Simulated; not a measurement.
The system is EuFe2As2.

```
Eu As Fe
1.0
     0.00000    2.77730    6.02950
     2.74915    0.00000    6.02950
     2.74915    2.77730    0.00000
Eu As Fe
1 2 2
Direct
  0.00000 0.00000 0.00000
  0.63680 0.63680 0.36320
  0.36320 0.36320 0.63680
  0.25000 0.25000 0.25000
  0.75000 0.75000 0.75000
```

Base run:

| Quantity | Value |
| --- | --- |
| Program | unnamed code |
| Functional | PBEsol |
| Potentials or basis | built-in PAW |
| Cutoff | 420 eV (not typed: the program's choice for these potentials) |
| k mesh | 7 × 7 × 7 |
| Occupations | fermi-dirac, width 0.05 eV |
| Spin | collinear spin, ferromagnetic start |
| Starting moments | [7.0, 0.0, 0.0, 3.0, 3.0] μB |

Its results: band gap on the k mesh none (metal or under the smearing width); pressure -10.9 GPa; net moment 8.30 μB per cell; site moments Eu +6.76; As -0.05; Fe +0.70 μB; largest force 1.046 eV/Å.

Task: The run is repeated on the same cell with these changes: spin from collinear spin, ferromagnetic start to collinear spin, ferrimagnetic start; moments at the start from [7.0, 0.0, 0.0, 3.0, 3.0] to [7.0, 0.0, 0.0, -1.5, 3.0]. What comes out?

Result: Band gap on the k mesh none (metal or under the smearing width); pressure -8.0 GPa; net moment 7.02 μB per cell; site moments Eu +6.76; As -0.02; Fe -1.52, +1.58 μB; largest force 0.882 eV/Å.

Caveats: spin-orbit coupling is left out, which moves the levels of the heavy elements; without U or exact exchange the f levels are misplaced, which can close gaps and shift moments and volumes; the PAW data sets come from PBE, with cores solved anew for the run's functional, which leaves a small shift of forces and pressure; forces of over 1 eV/Å show positions far from the minimum, so gaps and moduli don't describe the material at rest (some runs).

Timing: of two timed runs behind this (PBEsol single point; inputs of 5 atoms), the shorter took 74 s of wall time and the longer 2.3 min, on 2 threads of Arm Neoverse V2. Launch command: `dft run input.yaml --threads 2 --pin off --max-ram 5632MiB --backend cpu --events-out ev --progress --plain --runs-dir out`. The hosts were shared, so the times are rough. The program was a development build.
